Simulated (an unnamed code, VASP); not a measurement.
Two plane-wave programs on BiSe

```
Bi Se
1.0
     0.00000    3.08006    3.08006
     3.08006    0.00000    3.08006
     3.08006    3.08006    0.00000
Bi Se
1 1
Direct
  0.00000 0.00000 0.00000
  0.50000 0.50000 0.50000
```

Measurements of this composition are mostly on another form, of space group No. 164.

Alike in both runs: task single point; functional PBE; k mesh 14 × 14 × 14; occupations gaussian, width 0.15 eV; no spin polarisation.

|  | VASP | unnamed code |
| --- | --- | --- |
| version | VASP 6.6.1 | unnamed code |
| potentials or method | VASP PAW PBE potentials, release 64 (Bi_d, Se) | scalar-relativistic, plane waves, PAW |
| plane-wave cutoff (eV) | 520 | 420 |
| valence electrons in the cell | 21 | 31 |

```tsv
	VASP	unnamed code	unnamed code less VASP
gap on the k mesh at the Fermi level (eV)	none	none	-
pressure (GPa)	0.1	0.1	+0.02
```

A gap of «none» marks a metal or a gap that the smearing closes. The functional is the same, so the differences come from potentials, cutoffs and numerics. The two sets of potentials don't hold the same shells in valence.

Caveats: spin-orbit coupling is left out, which moves the levels of the heavy elements.

Cost of the runs:

- unnamed code: 12 s of wall time on 1 thread of an Arm Neoverse N1, started by `dft run input.yaml --threads 1 --pin off --max-ram 2048MiB --backend cpu --events-out ev --progress --plain --runs-dir out`.

Each run was timed once on a host shared with other jobs, which can slow it. A run may also have computed things that aren't shown. The unnamed code was a development build.
